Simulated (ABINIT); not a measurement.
SiC (Moissanite 3C):

```
Si C
1.0
     0.00000    2.17900    2.17900
     2.17900    0.00000    2.17900
     2.17900    2.17900    0.00000
Si C
1 1
Direct
  0.00000 0.00000 0.00000
  0.75000 0.75000 0.75000
```

```yaml
Program: ABINIT 10.8.3 (patched build)
Task: relaxation of cell and atoms
Functional: LDA
Potentials_or_basis: PseudoDojo NC SR LDA v0.4.1 standard
Cutoff: 1116 eV
k_mesh: 8 × 8 × 8
Occupations: fermi-dirac, width 0.05 eV
Spin: no spin polarisation
```

At the start: pressure -4.9 GPa; volume 10.35 Å³/atom.

**Question.** How do energy, volume and symmetry change on relaxing?

**Answer.** Over 4 steps the energy falls by 3.5 meV/atom and the volume is 10.12 Å³/atom (-2.2 %); space group F-43m (No. 216, to 0.05 Å).

The path:
```tsv
step	energy change (eV)	largest force (eV/Å)	pressure (GPa)	volume (Å³)
1	0.0000	0.0000	-4.87	20.69
2	-0.0063	0.0000	-1.65	20.39
3	-0.0070	0.0000	0.04	20.23
4	-0.0070	0.0000	0.00	20.24
```

Final structure:
```xyz
2
Lattice="0.0000 2.1629 2.1629 2.1629 0.0000 2.1629 2.1629 2.1629 0.0000" Properties=species:S:1:pos:R:3 pbc="T T T"
Si    0.0000    0.0000    0.0000
C     3.2443    3.2443    3.2443
```

The LDA cell relaxation behind this (2 atoms in its input) took 54 s (wall time) on one thread of Arm Neoverse V1. The command was `abinit run.abi > log 2>&1`. The host was shared with other jobs.
